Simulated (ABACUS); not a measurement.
Crystal: BePd.

```
CELL_PARAMETERS angstrom
2.81300 0.00000 0.00000
0.00000 2.81300 0.00000
0.00000 0.00000 2.81300
ATOMIC_POSITIONS crystal
Pd 0.50000 0.50000 0.50000
Be 0.00000 0.00000 0.00000
```

- Program: ABACUS 3.10.1
- Task: single point
- Functional: PBE
- Potentials or basis: PseudoDojo NC SR 0.4.1 PBE standard
- Cutoff: 1211 eV
- Density cutoff: 4844 eV
- Basis: plane waves
- k mesh: 9 × 9 × 9
- Occupations: fermi-dirac, width 0.05 eV
- Spin: no spin polarisation

On this cell: largest force zero by symmetry; band gap on the k mesh none (metal or under the smearing width).

The same run follows on a disturbed copy (atoms moved at random, drawn with an rms of 0.05 Å):

```
Pd Be
1.0
     2.81300    0.00000    0.00000
     0.00000    2.81300    0.00000
     0.00000    0.00000    2.81300
Pd Be
1 1
Direct
  0.50001 0.50375 0.51083
  0.01963 0.01033 0.00156
```

Question: What does the disturbed cell give?

Answer: The energy (extrapolated to zero smearing) moves by +4.4 meV/atom; largest force 0.279 eV/Å; band gap on the k mesh none (metal or under the smearing width).

Forces on the atoms (eV/Å):
```
Pd   0.241  0.081 -0.115
Be  -0.241 -0.081  0.115
```

Of two timed runs behind this (PBE single point; inputs of 2 atoms), the shorter took 2.4 s of wall time and the longer 19 s, on 4 MPI ranks of Intel Xeon Platinum 8488C (Sapphire Rapids). Launch command: `OMP_NUM_THREADS=1 mpirun -np 4 abacus > log`. The hosts were shared with other jobs, which can slow a run.
